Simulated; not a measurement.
How far is PAW off for BeCo?

```
CELL_PARAMETERS angstrom
2.57175 0.00000 0.00000
0.00000 2.57175 0.00000
0.00000 0.00000 2.57175
ATOMIC_POSITIONS crystal
Be 0.00000 0.00000 0.00000
Co 0.50000 0.50000 0.50000
```

Atom numbers follow the list: Be1, Co2.

The conventional cell has a = 2.572 Å, b = 2.572 Å, c = 2.572 Å, α = 90.00°, β = 90.00°, γ = 90.00°. Around Be (atom 1) lie 8 Co at 2.23 Å. Co (atom 2) is surrounded by 8 Be at 2.23 Å.

The cell is the one relaxed in the Materials Project (mp-2773), not relaxed further here; entries there can be hypothetical.

The magnetic state is the one reached from the start moments; no search over orders was made, so it needn't be the ground state.

Methods: DFT, LDA, PAW with the program's default frozen-core files, scalar-relativistic; DFT, LDA, all-electron LAPW, scalar-relativistic.

For PAW: a Γ-centred 13×13×13 k mesh, Fermi–Dirac smearing of 0.03 eV, cutoff 420 eV, spin-polarised from start moments Co2 -2 μB; the PAW files were made with PBE, and the program remakes their frozen cores for this functional. LAPW targets a basis error of 0.5 meV/atom. The runs share mesh, smearing and spin set-up. Plane-wave (PAW) pressures include the program's estimate of the Pulay term.

Stress and pressure are positive in compression.

Levels count from the Fermi level.

PAW results:

| quantity | PAW |
| --- | --- |
| pressure (GPa) | -8.46 |
| moment of the cell (μB) | -0.380 |
| highest filled spin-up level at R (eV) | -3.898 |
| lowest empty spin-up level at R (eV) | 0.904 |
| highest filled spin-up level at X (eV) | -1.101 |
| lowest empty spin-up level at X (eV) | 0.327 |

**Question.** What does LAPW (all electrons) give for the same quantities?

**Answer.** 
```json
{"quantity": "pressure (GPa)", "LAPW": "-8.63"}
{"quantity": "moment of the cell (μB)", "LAPW": "-0.378"}
{"quantity": "highest filled spin-up level at R (eV)", "LAPW": "-3.897"}
{"quantity": "lowest empty spin-up level at R (eV)", "LAPW": "0.903"}
{"quantity": "highest filled spin-up level at X (eV)", "LAPW": "-1.099"}
{"quantity": "lowest empty spin-up level at X (eV)", "LAPW": "0.326"}
```

Timing: of two timed runs behind this (inputs of 2 atoms), the shorter took 16 s of wall time and the longer 32 s, on one thread of Arm Neoverse V2. Launch command: `dft run input.yaml --threads 1 --pin off --max-ram 3072MiB --backend cpu --events-out ev --progress --plain --runs-dir out`. The hosts were shared with other jobs. The program was a development build.
